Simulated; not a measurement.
Crystal: BaAs2Rh2.

```xyz
5
Lattice="-2.0306 2.0306 6.5302 2.0306 -2.0306 6.5302 2.0306 2.0306 -6.5302" Properties=species:S:1:pos:R:3 pbc="T T T"
Ba    0.0000    0.0000    0.0000
Rh    2.0306    0.0000    3.2651
Rh    0.0000    2.0306    3.2651
As    0.0000    0.0000    8.4270
As    0.0000    0.0000    4.6333
```

The cell is a database's computed one.

```yaml
Program: an electronic-structure code
Task: relaxation of cell and atoms
Functional: PBEsol
Potentials_or_basis: built-in PAW
Cutoff: "420 eV (not typed: the program's choice for these potentials)"
k_mesh: 9 × 9 × 9
Occupations: fermi-dirac, width 0.05 eV
Spin: no spin polarisation
```

At the start: volume 21.54 Å³/atom.

Task: How do energy, volume and symmetry change on relaxing?

Result: It ends after 5 steps and the volume is 20.65 Å³/atom (-4.1 %); space group I4/mmm (No. 139, to 0.05 Å).

Step by step:
```
step  energy change (eV)  largest force (eV/Å)  volume (Å³)
   1              0.0000                0.0330       107.71
   2             -0.0329                0.2041       101.10
   3             -0.0479                0.0069       103.44
   4             -0.0481                0.0013       103.24
   5             -0.0472                0.0010       103.24
```

Final structure:
```cif
data_structure
_symmetry_space_group_name_H-M 'P 1'
_symmetry_Int_Tables_number 1
_cell_length_a 7.0034
_cell_length_b 7.0034
_cell_length_c 7.0034
_cell_angle_alpha 146.679
_cell_angle_beta 146.679
_cell_angle_gamma 47.840
_cell_volume 103.24
loop_
_atom_site_label
_atom_site_type_symbol
_atom_site_fract_x
_atom_site_fract_y
_atom_site_fract_z
_atom_site_occupancy
Ba1 Ba 0.00000 0.00000 0.00000 1
Rh1 Rh 0.25000 0.75000 0.50000 1
Rh2 Rh 0.75000 0.25000 0.50000 1
As1 As 0.64231 0.64231 0.00000 1
As2 As 0.35769 0.35769 0.00000 1
```

Caveat: the plane-wave basis is chosen anew once the cell has moved, so the energies of steps on either side of that aren't comparable; the PAW data sets come from PBE, with cores solved anew for the run's functional, which leaves a small shift of forces and pressure.

The PBEsol cell relaxation behind this (5 atoms in its input) took 55 s (wall time) on 2 threads of Arm Neoverse V2, with a peak memory of 0.61 GiB. Command: `dft run input.yaml --threads 2 --pin off --max-ram 5632MiB --backend cpu --events-out ev --progress --plain --runs-dir out`. The host was shared, so the time is rough. The program was a development build.
